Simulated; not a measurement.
Crystal: ZrO2.

```
CELL_PARAMETERS angstrom
5.26000 0.00000 0.00000
0.00000 5.06800 0.00000
0.00000 0.00000 5.07700
ATOMIC_POSITIONS crystal
Zr 0.53000 0.73300 0.25000
Zr 0.47000 0.26700 0.75000
Zr 0.03000 0.26700 0.25000
Zr 0.97000 0.73300 0.75000
O 0.72900 0.46300 0.50000
O 0.27100 0.53700 0.00000
O 0.22900 0.53700 0.50000
O 0.77100 0.46300 0.00000
O 0.86100 0.93200 0.39400
O 0.13900 0.06800 0.89400
O 0.36100 0.06800 0.39400
O 0.63900 0.93200 0.89400
```

Measurements of this composition are mostly on another form, of space group No. 14.

Base run:

- Program: an electronic-structure code
- Functional: PBE
- Potentials or basis: built-in PAW
- Cutoff: 420 eV
- Density cutoff: 1680 eV
- k mesh: 4 × 4 × 4
- Occupations: fermi-dirac, width 0.05 eV
- Spin: no spin polarisation
- Hubbard terms: Zr d U = 2 eV

Its results: band gap on the k mesh 4.24 eV, indirect (least direct gap 4.36 eV); pressure 8.6 GPa; largest force 0.216 eV/Å.

After a change of settings the same cell gave: band gap on the k mesh 4.62 eV, indirect (least direct gap 4.75 eV); pressure 11.2 GPa; largest force 0.227 eV/Å. Which change was it?
A. hubbard terms from Zr d U = 2 eV to Zr d U = 4 eV
B. k mesh from 4 × 4 × 4 to 7 × 7 × 7; hubbard terms from Zr d U = 2 eV to none; hubbard projectors from ortho-atomic (the default) to none
C. k mesh from 4 × 4 × 4 to 5 × 5 × 5; hubbard terms from Zr d U = 2 eV to none; hubbard projectors from ortho-atomic (the default) to none
D. hubbard terms from Zr d U = 2 eV to none; hubbard projectors from ortho-atomic (the default) to none

A.

Not every run made on this cell is shown here.

Wall times with 12 atoms in the input: PBE+U single point (3 runs), 7.4 to 9 s each; PBE single point (2 runs), 5.5 to 32 s each; PBE band structure, 88 s. They ran on 4 threads of Arm Neoverse N1 or Arm Neoverse V1. Launch command: `dft run input.yaml --threads 4 --pin off --max-ram 11264MiB --backend cpu --events-out ev --progress --plain --runs-dir out`. Each time covers all that its run computed. The hosts were shared, so the times are rough. The program was a development build.
